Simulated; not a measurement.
A plane-wave DFT run (scalar-relativistic PAW potentials unless the input names others): input and command.

```yaml
crystal:
  lattice:
    - [0.0, 2.7211543034, 2.7211543034]
    - [2.7211543034, 0.0, 2.7211543034]
    - [2.7211543034, 2.7211543034, 0.0]
  atoms:
    - { symbol: Zn, position: [0.0, 0.0, 0.0] }
    - { symbol: S, position: [0.75, 0.75, 0.75] }
basis:
  ecutwfc: 420
kpoints:
  mp_grid: { grid: [10, 10, 10] }
hamiltonian:
  xc: pbe
scf:
  occupations: { method: fixed }
  max_iter: 80
output:
  forces: true
  eigenvalues: true
  stress: true
```

```bash
dft run input.yaml --threads 4 --pin off --max-ram 8192MiB --backend cpu --events-out ev --progress --plain --runs-dir out
```

Abridged log:
```
Pseudopotentials: kind: paw
Pseudopotential: Zn, paw, valence charge 12, recommended cutoff 420 eV (normal)
Pseudopotential: S, paw, valence charge 6, recommended cutoff 420 eV (normal)
Functional definition: PBE
Crystal: 2 atoms, lattice volume = 40.299 Å³
Basis set: ecut = 420 eV, 749 PW (Γ), exchange–correlation on 54×54×54 points (8 copies of the dense FFT grid, shifted against one another)
Bands: 13, of which v1, the nominal top of the filled ones, is band 9 counted from 1 (8 counted from 0)
Symmetry: 24 space group operations
Space group: F-43m (ITA 216), of the structure as read, at distance tolerance 3.4e-5 Å
k-points: 47 of 1000 (time reversal used)
Initial density: superposition of atomic densities (neutral atoms: chi_scale 0, normalization atom), corrected by the library's trained network
Initial wavefunctions: pseudopotential atomic-orbital guess
Functional: x = pbe(κ = 0.804, μ = 0.21951497), c = pbe(β = 0.06672455)
SCF iter   1: F=—  HF=-4222.734168 eV  |F-HF|=—  |Δ(HF+E_count)|=         —  Δρ=6.09e-4  dr2=2.06e-4  ethr=1.77e-3  ⟨swp⟩=4.6  Hψ=3177  notcnv=0  defer=87
SCF iter   2: F=—  HF=-4222.734378 eV  |F-HF|=—  |Δ(HF+E_count)|=   2.09e-4  Δρ=4.77e-4  dr2=4.22e-5  ethr=1.14e-6  ⟨swp⟩=2.2  Hψ=1528  notcnv=0  defer=88
SCF iter   3: F=—  HF=-4222.734412 eV  |F-HF|=—  |Δ(HF+E_count)|=   3.45e-5  Δρ=1.53e-4  dr2=6.29e-6  ethr=2.35e-7  ⟨swp⟩=2.0  Hψ=992  notcnv=0  defer=84
SCF iter   4: F=—  HF=-4222.734419 eV  |F-HF|=—  |Δ(HF+E_count)|=   6.89e-6  Δρ=7.13e-5  dr2=9.22e-7  ethr=3.49e-8  ⟨swp⟩=2.0  Hψ=987  notcnv=0  defer=87
SCF iter   5: F=—  HF=-4222.734423 eV  |F-HF|=—  |Δ(HF+E_count)|=   3.55e-6  Δρ=2.84e-5  dr2=2.31e-7  ethr=5.12e-9  ⟨swp⟩=2.0  Hψ=1034  notcnv=0  defer=87
SCF iter   6: F=-4222.734423 eV  HF=-4222.734423 eV  |F-HF|=8.20e-9  |Δ(HF+E_count)|=   3.80e-7  Δρ=3.42e-6  dr2=2.22e-9  ethr=5.56e-10  ⟨swp⟩=7.0  Hψ=3349  notcnv=0
SCF 1 converged in 6 iterations: F = -4222.734423 eV  dr2 = 2.22e-9
SCF converged after 6 iterations
Free energy (F): -4222.734423 eV
Harris-Foulkes:  -4222.734423 eV  (|F-HF|=8.20e-9)
Internal energy: -4222.734423 eV  (E = F + TS)
E sigma→0 (E₀):  -4222.734423 eV
Fermi energy:    5.514329 eV
--- Forces (eV/Å), atoms counted from 1 ---
  atom   1  Zn     0.00000000     0.00000000     0.00000000
  atom   2  S      0.00000000     0.00000000     0.00000000
--- Stress (GPa, compression-positive) ---
        0.049229       0.000000       0.000000
        0.000000       0.049229       0.000000
        0.000000       0.000000       0.049229
  P = ⅓ Tr σ = 0.0492 GPa (0.492 kbar)
```

One setting here is unusual or wrong in general: fixed occupations typed without regard to the gap (scf.occupations: {"method": "gaussian", "width": 0.02} → {"method": "fixed"}). For this cell it did little harm to the result: the run converged in 6 SCF iterations with an energy at zero smearing within 0.01 meV/atom of the reference's, pressure 0.05 GPa, largest force 0.000 eV/Å, gap on the mesh 2.02 eV. A reference run on usual settings, whose relaxation ended at this geometry, converged, and the end of its own relaxation has pressure 0.05 GPa, largest force 0.000 eV/Å, gap on the mesh 2.02 eV.

The run took 3.4 s on 4 threads of AMD EPYC (Zen 3) (shared host), peak memory 0.34 GiB.